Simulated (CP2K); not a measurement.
ZrSe3:

```xyz
8
Lattice="5.4109 0.0000 0.0000 0.0000 3.7488 0.0000 -1.2294 0.0000 9.3636" Properties=species:S:1:pos:R:3 pbc="T T T"
Zr    3.4459    2.8116    3.2211
Zr    0.7356    0.9372    6.1425
Se   -0.4156    2.8116    7.7812
Se    4.5971    0.9372    1.5825
Se    1.9280    2.8116    7.7344
Se    2.2535    0.9372    1.6293
Se    0.7395    2.8116    4.1762
Se    3.4420    0.9372    5.1875
```

Base run:

| Property | Result |
| --- | --- |
| Program | CP2K 2026.2 |
| Functional | r2SCAN |
| Potentials or basis | POTENTIAL_UZH Zr GTH-SCAN-q12, Se GTH-SCAN-q6; TZVP-MOLOPT-SCAN-GTH basis |
| Density cutoff | 9524 eV |
| k mesh | 5 × 7 × 3 |
| Occupations | fermi-dirac, width 0.0259 eV |
| Spin | no spin polarisation |

Its results: band gap on the k mesh 0.86 eV, indirect (least direct gap 1.04 eV); pressure 2.5 GPa; largest force 0.173 eV/Å.

The run is repeated on the same cell with these changes: functional from r2SCAN to TASK; occupations from fermi-dirac, width 0.0259 eV to fermi-dirac, width 0.05 eV. What comes out?

Band gap on the k mesh 1.09 eV, indirect (least direct gap 1.37 eV); pressure 7.7 GPa; largest force 0.391 eV/Å.

Caveats: the mesh misses the band edges, which the band path finds closer together; the basis of atomic orbitals isn't converged, which shifts pressures, moduli and gaps; the potentials were made for another functional, which shifts forces and pressure (some runs).

Not every run made on this cell is shown here.

Wall time of the runs with 8 atoms in the input: r2SCAN band structure, 2 min; TASK band structure, 2.2 min. They ran on 3 MPI ranks of Arm Neoverse V1. Launch command: `OMP_NUM_THREADS=1 mpirun -n 3 cp2k.psmp -i zrse3_bands.inp -o zrse3_bands.out`. The times give a sense of scale, and aren't a controlled comparison. The hosts were shared with other jobs, which can slow a run.
